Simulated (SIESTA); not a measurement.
Runs of SIESTA 5.4.2 on TiP. Symmetry: P6_3/mmc, No. 194, hexagonal system. Conventional cell: a = 4.234 Å, b = 4.234 Å, c = 4.871 Å, α = 90.00°, β = 90.00°, γ = 120.00°. Ti (site symmetry -6m2) is surrounded by 5 P at 2.44 Å. P (site symmetry -6m2) has 5 Ti at 2.44 Å as nearest neighbours. The cell comes from a database or a generator and needn't be the stable form of this composition.

```csv
task,level,potentials or basis,gap on the mesh (eV),pressure (GPa),V0 of scaled cells (Å³/atom),B0 (GPa)
band structure,LDA,"PseudoDojo 0.4 standard (LDA files), DZP (energy shift 0.003 Ry; two zetas on semicore shells)",none,(b),-,-
band structure,PBEsol,"PseudoDojo 0.4 standard (PBEsol files), DZP (energy shift 0.003 Ry; two zetas on semicore shells)",none,-2.8,-,-
equation of state,PBEsol,"PseudoDojo 0.4 standard (PBEsol files), DZP (energy shift 0.003 Ry; two zetas on semicore shells)",-,-,18.40,111
equation of state,LDA,"PseudoDojo 0.4 standard (LDA files), DZP (energy shift 0.003 Ry; two zetas on semicore shells)",-,-,17.94,(a)
```

Alike in all rows: no spin polarisation; cell as given; k mesh 7 × 7 × 6; smearing fermi-dirac 0.05 eV; grid cutoff 800 Ry; energy shift 0.003 Ry.

**Question.** Estimate the missing entries.

**Answer.** (a) 117; (b) -5.6.

Caveats: the basis of atomic orbitals isn't converged, which shifts pressures, moduli and gaps; the cell was scaled at fixed shape and fractional positions, which overstates the stiffness of a crystal with free parameters, most of all of layers and chains (some runs).

A k mesh can miss the band edges.

A gap of «none» marks a metal or a gap under the smearing width.

Not every run made on this cell is shown here.

Wall times with 4 atoms in the input: PBEsol band structure, 61 s; LDA band structure, 2.4 min; PBEsol equation of state, 7.1 min; LDA equation of state, 17 min. They ran on one thread of AMD EPYC 9R45 (Zen 5) or Intel Xeon Platinum 8259CL (Skylake/Cascade Lake). This isn't a like-for-like benchmark. The hosts were shared with other jobs.
